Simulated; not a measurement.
# A run on Zr$_{3}$O that went wrong

Someone meant to compute Zr$_{3}$O with PBE, plane waves and PAW and wrote this input.

```yaml
crystal:
  lattice:
    - [5.6172009101, 0.0, 0.0]
    - [-2.8086004551, 4.8646386863, 0.0]
    - [0.0, 0.0, 5.185]
  atoms:
    - { symbol: Zr, position: [0.3333, 0.0, 0.0] }
    - { symbol: Zr, position: [0.3333, 0.3333, 0.5] }
    - { symbol: Zr, position: [0.0, 0.3333, 0.0] }
    - { symbol: Zr, position: [0.6667, 0.0, 0.5] }
    - { symbol: Zr, position: [0.6667, 0.6667, 0.0] }
    - { symbol: Zr, position: [0.0, 0.6667, 0.5] }
    - { symbol: O, position: [0.3333333333, 0.6666666667, 0.25] }
    - { symbol: O, position: [0.6666666667, 0.3333333333, 0.75] }
basis:
  ecutwfc: 420
kpoints:
  mp_grid: { grid: [6, 6, 8] }
hamiltonian:
  xc: pbe
scf:
  occupations: { method: gaussian, width: 0.1 }
  n_extra_bands: 0
output:
  forces: true
  stress: true
  eigenvalues: true
```

Command:

```bash
dft run input.yaml --threads 2 --pin off --max-ram 5120MiB --backend cpu --events-out ev --progress --plain --runs-dir out
```

From the log:

```text
Error: inconsistent input (scf.n_extra_bands, scf.occupations.method): n_bands = 42 leaves no empty band above the 42 bands per channel that the deck's 84 electrons occupy, and the occupations search for the Fermi level (a smearing at a finite width, or tetrahedra): a level found among occupied bands alone can fill a metal as an insulator …
```

**Question.** Why did this happen?

**Answer.** The fault is no empty bands beside a smearing. A smearing spreads electrons over states above the Fermi level, and these must be among the bands solved. The cure is more bands.

Mended input, as a difference:

```diff
 scf:
-  n_extra_bands: 0
```

The mended run converges, with a pressure of 1.87 GPa, a largest force of 0.465 eV/Å, no gap.

The mended run took 25 s on 2 threads of Intel(R) Xeon(R) Processor @ 2.50GHz (Skylake/Cascade Lake) (shared host), peak memory 0.52 GiB.